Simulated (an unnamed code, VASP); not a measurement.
# BeTe in VASP and in the unnamed code

The input INCAR:

```
PREC = Accurate ; ENCUT = 520
EDIFF = 1E-6 ; ISMEAR = 0
SIGMA = 0.1 ; LREAL = F
LASPH = T ; NELM = 100
ALGO = Fast ; ISIF = 2
LWAVE = F ; LCHARG = F
GGA = PE ; NBANDS = 16
```

Contents of KPOINTS:

```
Automatic mesh
0
Gamma
  15 15 8
```

POSCAR

```
BeTe
1.0
    3.6037653382      0.0000000000      0.0000000000
   -1.8018826691      3.1209523321      0.0000000000
    0.0000000000      0.0000000000      6.2398731925
Be Te
2 2
Direct
    0.0000000000      0.0000000000      0.5000000000
    0.0000000000      0.0000000000      0.0000000000
    0.3333333300      0.6666666700      0.2500000000
    0.6666666700      0.3333333300      0.7500000000
```

Input for the unnamed code:

```yaml
crystal:
  lattice:
    - [3.6037653382, 0.0, 0.0]
    - [-1.8018826691, 3.1209523321, 0.0]
    - [0.0, 0.0, 6.2398731925]
  atoms:
    - { symbol: Be, position: [0.0, 0.0, 0.5] }
    - { symbol: Be, position: [0.0, 0.0, 0.0] }
    - { symbol: Te, position: [0.33333333, 0.66666667, 0.25] }
    - { symbol: Te, position: [0.66666667, 0.33333333, 0.75] }
basis:
  ecutwfc: 420
kpoints:
  mp_grid: { grid: [15, 15, 8] }
hamiltonian:
  xc: pbe
scf:
  occupations: { method: gaussian, width: 0.1 }
output:
  forces: true
  stress: true
  eigenvalues: true
```

Alike in both runs: task single point; functional PBE; k mesh 15 × 15 × 8; occupations gaussian, width 0.1 eV; no spin polarisation.

```csv
,VASP,unnamed code
version,VASP 6.6.1,unnamed code
potentials or method,"VASP PAW PBE potentials, release 64 (Be, Te)","scalar-relativistic, plane waves, PAW"
plane-wave cutoff (eV),520,420
valence electrons in the cell,16,36
```

VASP gave:

```
gap on the k mesh at the Fermi level (eV)       : none
pressure (GPa)                                  : 7.8
largest component of the traceless stress (GPa) : 6.15
```

**Question.** Which values does the unnamed code return?

**Answer.** gap on the k mesh at the Fermi level (eV): none; pressure (GPa): 7.7; largest component of the traceless stress (GPa): 6.18.

A gap of «none» marks a metal or a gap that the smearing closes. The two sets of potentials don't hold the same shells in valence.

Spin-orbit coupling is left out, which matters for the levels of Te.

Run times:

|  | VASP | unnamed code |
| --- | --- | --- |
| wall time | not given | 21 s |
| run on | 1 core | 1 thread |
| processor | Intel Xeon 6975P-C (Granite Rapids) | not recorded |
| launch command | `mpirun -np 1 vasp_std > vasp.out` | `dft run input.yaml --threads 1 --pin off --max-ram 1331MiB --backend cpu --events-out ev --progress --plain --runs-dir out` |

Each time is that of a single run on a host shared with other jobs, which can slow it. A time includes anything else that the run computed. The unnamed code was a development build.
